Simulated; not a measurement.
The cell is COD entry 9011022, as deposited and not checked against the literature; nothing was relaxed.

A run of the program printed the following.

```
Ag: projections on atomic orbitals take those of the free atom 1s2 2s2 2p6 3s2 3p6 3d10 4s2 4p6 4d10 5s1, of charge +0.00 (hamiltonian.pseudopotentials.projection_atoms)
Bi: projections on atomic orbitals take those of the free atom 1s2 2s2 2p6 3s2 3p6 3d10 4s2 4p6 4d10 4f14 5s2 5p6 5d10 6s2 6p3, of charge +0.00 (hamiltonian.pseudopotentials.projection_atoms)
Se: projections on atomic orbitals take those of the free atom 1s2 2s2 2p6 3s2 3p6 3d10 4s2 4p4, of charge +0.00 (hamiltonian.pseudopotentials.projection_atoms)
LAPW: plane waves up to 8.109 Å⁻¹, error target 5.0e-4 eV per atom; small_component_spin mean_spin; Se in spheres of 1.345 Å, 24 of its electrons in bands, Dirac shells []; Ag in spheres of 1.464 Å, 19 of its electrons in bands, Dirac shells []; Bi in spheres of 1.482 Å, 37 of its electrons in bands, Dirac shells []
Engine: dft
Pseudopotentials: kind: all_electron
Pseudopotential: Ag, LAPW, valence charge 19, Koelling and Harmon's equation, gaussian nucleus
Pseudopotential: Bi, LAPW, valence charge 37, Koelling and Harmon's equation, gaussian nucleus
Pseudopotential: Se, LAPW, valence charge 24, Koelling and Harmon's equation, gaussian nucleus
Functional definition: PBE
  parameter kappa = 0.804
  parameter beta = 0.06672455060314922
  exchange = pbe_x(kappa = kappa, mu = beta*pi^2/3)
  correlation = pbe_c(beta = beta)
Crystal: 4 atoms, lattice volume = 99.098 Å³
Basis set: ecut = 250.50685789107865 eV, 905 PW (Γ), FFT grids on a1−a3, a2−a3, a3, exchange–correlation at level 2
Bands: 63, of which v1, the nominal top of the filled ones, is band 52 counted from 1 (51 counted from 0)
Symmetry: 12 space group operations
Space group: R-3m (ITA 166), of the structure as read, at distance tolerance 4.6e-5 Å
k-points: 44 of 343
Non-local potential: Ag, projectors of the file, none
Non-local potential: Bi, projectors of the file, none
Non-local potential: Se, projectors of the file, none
Initial density: superposition of atomic densities (chi_scale 0.1, normalization cell, long waves kept (reshape's long-wave potential 0.11 eV rms))
Initial wavefunctions: plane waves of lowest kinetic energy (no species holds an atomic orbital)
Functional: x = pbe(κ = 0.804, μ = 0.2195149727645171), c = pbe(β = 0.06672455060314922)
iter 1 solved again at ethr=1.98e-3 eV; its pass at ethr=1.00e-1 eV (dr2=2.06e0 eV) is discarded
SCF iter   1: F=—  HF=-862615.243568 eV  |F-HF|=—  |Δ(HF+E_count)|=         —  Δρ=2.74e-2  dr2=2.06e0  ethr=1.98e-3  ⟨swp⟩=2.0  Hψ=17188  notcnv=0
preconditioner: auto → Resta (q_TF=auto, 2.750 Å⁻¹)  ε∞=3.2  [insulator: Δε(μ)=0.637 eV  Ē_g=15.593 eV  σ=0.010 eV  W_gap=1.00  n_scr=28 (ndim 8)  ℏωp=23.0 eV  f_vac=0.064  D(μ)=0.00/eV (n_scr^D=0)  ε∞_Penn≈3.2]
iter 2 solved again at ethr=1.48e-4 eV; its pass at ethr=1.98e-3 eV (dr2=1.54e-1 eV) is discarded
SCF iter   2: F=—  HF=-862614.621937 eV  |F-HF|=—  |Δ(HF+E_count)|=   6.22e-1  Δρ=8.62e-3  dr2=1.54e-1  ethr=1.48e-4  ⟨swp⟩=2.0  Hψ=14716  notcnv=0
SCF iter   3: F=—  HF=-862614.594249 eV  |F-HF|=—  |Δ(HF+E_count)|=   2.77e-2  Δρ=6.19e-3  dr2=7.45e-2  ethr=1.48e-4  ⟨swp⟩=2.2  Hψ=8571  notcnv=0
SCF iter   4: F=—  HF=-862614.580117 eV  |F-HF|=—  |Δ(HF+E_count)|=   1.41e-2  Δρ=3.37e-3  dr2=2.18e-2  ethr=7.16e-5  ⟨swp⟩=2.0  Hψ=8283  notcnv=0
SCF iter   5: F=—  HF=-862614.582243 eV  |F-HF|=—  |Δ(HF+E_count)|=   2.13e-3  Δρ=7.08e-4  dr2=6.50e-4  ethr=2.10e-5  ⟨swp⟩=2.0  Hψ=8579  notcnv=0
SCF iter   6: F=—  HF=-862614.582469 eV  |F-HF|=—  |Δ(HF+E_count)|=   2.26e-4  Δρ=2.21e-4  dr2=4.91e-5  ethr=6.25e-7  ⟨swp⟩=2.5  Hψ=8437  notcnv=0
SCF iter   7: F=—  HF=-862614.582511 eV  |F-HF|=—  |Δ(HF+E_count)|=   4.23e-5  Δρ=8.30e-5  dr2=6.39e-6  ethr=4.72e-8  ⟨swp⟩=3.0  Hψ=8507  notcnv=0
SCF iter   8: F=—  HF=-862614.582523 eV  |F-HF|=—  |Δ(HF+E_count)|=   1.19e-5  Δρ=2.45e-5  dr2=8.10e-7  ethr=6.15e-9  ⟨swp⟩=3.0  Hψ=8613  notcnv=0
iter 9 did not close the SCF: its close was put off for a basis of augmented plane waves that was refined there (scf_convergence_deferred on its scf_iter line)
SCF iter   9: F=-862614.582524 eV  HF=-862614.582524 eV  |F-HF|=2.10e-9  |Δ(HF+E_count)|=   1.37e-6  Δρ=4.99e-6  dr2=4.36e-8  ethr=7.79e-10  ⟨swp⟩=3.0  Hψ=8647  notcnv=0
SCF iter  10: F=—  HF=-862614.582593 eV  |F-HF|=—  |Δ(HF+E_count)|=         —  Δρ=1.24e-5  dr2=3.20e-7  ethr=4.19e-11  ⟨swp⟩=3.0  Hψ=8534  notcnv=0
the basis was enlarged: its passes take 59.9 KiB over the memory plan, 1 of 1 planned eigensolver slots
SCF iter  11: F=—  HF=-862614.582586 eV  |F-HF|=—  |Δ(HF+E_count)|=   6.52e-6  Δρ=1.47e-5  dr2=4.60e-7  ethr=4.19e-11  ⟨swp⟩=3.0  Hψ=8991  notcnv=0
SCF iter  12: F=-862614.582586 eV  HF=-862614.582586 eV  |F-HF|=5.61e-8  |Δ(HF+E_count)|=   5.63e-7  Δρ=2.41e-6  dr2=1.02e-8  ethr=4.19e-11  ⟨swp⟩=3.0  Hψ=8678  notcnv=0
SCF 1 converged in 12 iterations: F = -862614.582586 eV  dr2 = 1.02e-8
NSCF: frozen V_eff on 65 k-points
SCF converged after 12 iterations
Free energy (F): -862614.582586 eV
Harris-Foulkes:  -862614.582586 eV  (|F-HF|=5.61e-8)
Internal energy: -862614.582586 eV  (E = F + TS)
E sigma→0 (E₀):  -862614.582586 eV
Fermi energy:    12.586158 eV
--- Per-component energies (eV) ---
  E_band       = -6082.225262
  E_kinetic    = 964668.774481
  E_xc         = -19663.481937
  E_electrostatic = -1807619.875129  (all electrons and nuclei)
  E_smearing   = -0.000000  (= −TS)
  E_closure    = 0.000000  (closes the sum)
  E_atoms      = -862600.035464  (free atoms, spherical and without spin; not in F)
  Σ components = -862614.582586   (vs F -862614.582586, Δ=0.00e0)
  Basis errors (estimates in eV, not in F): energy 2.0e-4 per atom: plane waves 1.8e-4 (9.8e-5 summed), levels above the bands 0.0e0, relativity 5.1e-8, radial functions 2.2e-5, core shells 3.3e-7; eigenvalues (radial functions only) 2.0e-6; not estimated: angular momenta, meshes, grids; target (lapw.basis_error) 5.0e-4; muffin-tin radii Se 1.345 Å, Ag 1.464 Å, Bi 1.482 Å
--- Forces (eV/Å), atoms counted from 1 ---
  atom   1  Ag    -0.00000000     0.00000000     0.00000000
  atom   2  Bi     0.00000000     0.00000000     0.00000000
  atom   3  Se     0.00000000    -0.00000000     0.65496174
  atom   4  Se    -0.00000000     0.00000000    -0.65496174
  max |Σ_I F_I| component: 1.16e-18 eV/Å
--- Stress (GPa, compression-positive) ---
        0.838851       0.000000       0.000000
        0.000000       0.838851       0.000000
        0.000000       0.000000      -0.456142
  P = ⅓ Tr σ = 0.4072 GPa (4.072 kbar)
--- Band table (eV; the first three rows and the last of 44) ---
  k-point 0: bands = ["-195.3970", "-195.3970", "-141.2318", "-136.3642", "-136.3620", "-136.3620", "-136.3616", "-136.3601", "-136.3601", "-136.3601", "-134.8752", "-134.8752", "-134.8575", "-134.8575", "-134.8575", "-134.8575", "-79.4920", "-79.4920", "-79.4876", "-78.6981", "-42.2062", "-42.2062", "-42.1947", "-35.0814", "-35.0813", "-35.0783", "-35.0783", "-35.0779", "-35.0779", "-35.0644", "-35.0644", "-35.0643", "-35.0643", "-10.8616", "-10.8616", "-10.8540", "-10.8419", "-10.8419", "-1.7177", "-0.1787", "2.3785", "7.9246", "7.9246", "8.3508", "8.8325", "8.8325", "10.0832", "10.4455", "10.7001", "10.7001", "12.0802", "12.0802", "13.5069", "13.9640", "13.9640", "16.3074", "19.0245", "19.2940", "19.6088", "19.6088", "20.2655", "20.2655", "21.1926"]
  k-point 1: bands = ["-195.3970", "-195.3970", "-141.2318", "-136.3642", "-136.3620", "-136.3620", "-136.3616", "-136.3601", "-136.3601", "-136.3601", "-134.8752", "-134.8752", "-134.8575", "-134.8575", "-134.8575", "-134.8575", "-79.4920", "-79.4920", "-79.4876", "-78.6981", "-42.2064", "-42.2062", "-42.1947", "-35.0813", "-35.0813", "-35.0783", "-35.0783", "-35.0780", "-35.0780", "-35.0644", "-35.0643", "-35.0643", "-35.0643", "-10.8627", "-10.8571", "-10.8514", "-10.8450", "-10.8425", "-1.5501", "-0.1432", "2.3687", "7.7774", "7.9555", "8.1884", "8.7404", "8.7835", "9.4255", "10.4236", "10.6508", "10.8160", "11.6098", "11.7338", "13.4209", "14.4503", "14.4787", "17.3036", "18.1401", "18.8214", "19.3724", "19.3932", "20.3423", "21.0959", "22.4106"]
  k-point 2: bands = ["-195.3970", "-195.3970", "-141.2318", "-136.3642", "-136.3620", "-136.3620", "-136.3616", "-136.3601", "-136.3601", "-136.3601", "-134.8752", "-134.8752", "-134.8575", "-134.8575", "-134.8575", "-134.8575", "-79.4920", "-79.4920", "-79.4876", "-78.6981", "-42.2067", "-42.2064", "-42.1947", "-35.0813", "-35.0813", "-35.0783", "-35.0783", "-35.0781", "-35.0780", "-35.0643", "-35.0643", "-35.0643", "-35.0642", "-10.8663", "-10.8514", "-10.8470", "-10.8445", "-10.8439", "-1.0900", "-0.0681", "2.2042", "7.6490", "7.8208", "7.9695", "8.3999", "8.7831", "9.1596", "9.2895", "10.5017", "10.7240", "10.9206", "11.7072", "13.8409", "14.4828", "15.1432", "17.1435", "17.6650", "19.4088", "19.7233", "19.7967", "20.9901", "22.1312", "22.5190"]
  k-point 43: bands = ["-195.3970", "-195.3970", "-141.2318", "-136.3642", "-136.3620", "-136.3620", "-136.3616", "-136.3601", "-136.3601", "-136.3601", "-134.8752", "-134.8752", "-134.8575", "-134.8575", "-134.8575", "-134.8575", "-79.4920", "-79.4920", "-79.4876", "-78.6981", "-42.2064", "-42.2063", "-42.1947", "-35.0813", "-35.0813", "-35.0783", "-35.0783", "-35.0780", "-35.0780", "-35.0644", "-35.0643", "-35.0643", "-35.0643", "-10.8627", "-10.8571", "-10.8513", "-10.8450", "-10.8425", "-1.2547", "-0.6798", "2.7377", "7.9007", "7.9677", "8.0642", "8.6711", "8.7705", "9.4348", "10.0945", "10.4415", "10.6314", "11.9575", "12.2759", "13.7244", "14.4192", "14.4638", "16.6810", "17.2917", "18.5110", "19.1974", "19.4710", "20.6148", "21.0554", "21.9271"]
--- Löwdin populations: 4 sites ---
  site symbol       q [e]
     0     Ag     46.4597
     1     Bi     82.4022
     2     Se     34.4832
     3     Se     34.4832
  spilling = 0.000867 (of n_electrons = 198.000000)
```

The cell and starting positions:

```
CELL_PARAMETERS angstrom
2.08232 1.20223 6.59751
-2.08232 1.20223 6.59751
0.00000 -2.40445 6.59751
ATOMIC_POSITIONS crystal
Ag 0.00000 0.00000 0.00000
Bi 0.50000 0.50000 0.50000
Se 0.74000 0.74000 0.74000
Se 0.26000 0.26000 0.26000
```

Parts of the input that the log doesn't repeat:

```yaml
  band_path:
    path:
      - [0.0, 0.0, 0.0]
      - [0.5, 0.5, 0.5]
      - [0.8111961944, 0.1888038056, 0.5]
      - [0.5, -0.1888038056, 0.1888038056]
      - [0.5, 0.0, 0.0]
      - [0.0, 0.0, 0.0]
      - [0.3444019028, -0.3444019028, 0.0]
      - [0.6555980972, 0.0, 0.3444019028]
      - [0.5, 0.0, 0.5]
    npoints: 8
output:
  forces: true
  stress: true
  eigenvalues: true
  populations: true
  dos: { projected: true, de: 0.2, e_range: [-14, 8] }
```

Problem. Write the input that produced this log.

Solution. 
```yaml
crystal:
  lattice:
    - [2.0823164642, 1.2022259711, 6.5975050378]
    - [-2.0823164642, 1.2022259711, 6.5975050378]
    - [0.0, -2.4044519423, 6.5975050378]
  atoms:
    - { symbol: Ag, position: [0.0, 0.0, 0.0] }
    - { symbol: Bi, position: [0.5, 0.5, 0.5] }
    - { symbol: Se, position: [0.74, 0.74, 0.74] }
    - { symbol: Se, position: [0.26, 0.26, 0.26] }
kpoints:
  mp_grid: { grid: [7, 7, 7] }
  band_path:
    path:
      - [0.0, 0.0, 0.0]
      - [0.5, 0.5, 0.5]
      - [0.8111961944, 0.1888038056, 0.5]
      - [0.5, -0.1888038056, 0.1888038056]
      - [0.5, 0.0, 0.0]
      - [0.0, 0.0, 0.0]
      - [0.3444019028, -0.3444019028, 0.0]
      - [0.6555980972, 0.0, 0.3444019028]
      - [0.5, 0.0, 0.5]
    npoints: 8
scf:
  occupations: { method: fermi_dirac, width: 0.01 }
hamiltonian:
  xc: pbe
  pseudopotentials: { kind: all_electron, lapw: { basis_error: 0.0005 } }
output:
  forces: true
  stress: true
  eigenvalues: true
  populations: true
  dos: { projected: true, de: 0.2, e_range: [-14, 8] }
```
This is the input that was run; digits and keys that the log doesn't show could differ in an equivalent one.

Run time: the run behind this (4 atoms in its input) took 82 s of wall time on one thread (processor not recorded). The program was a development build.
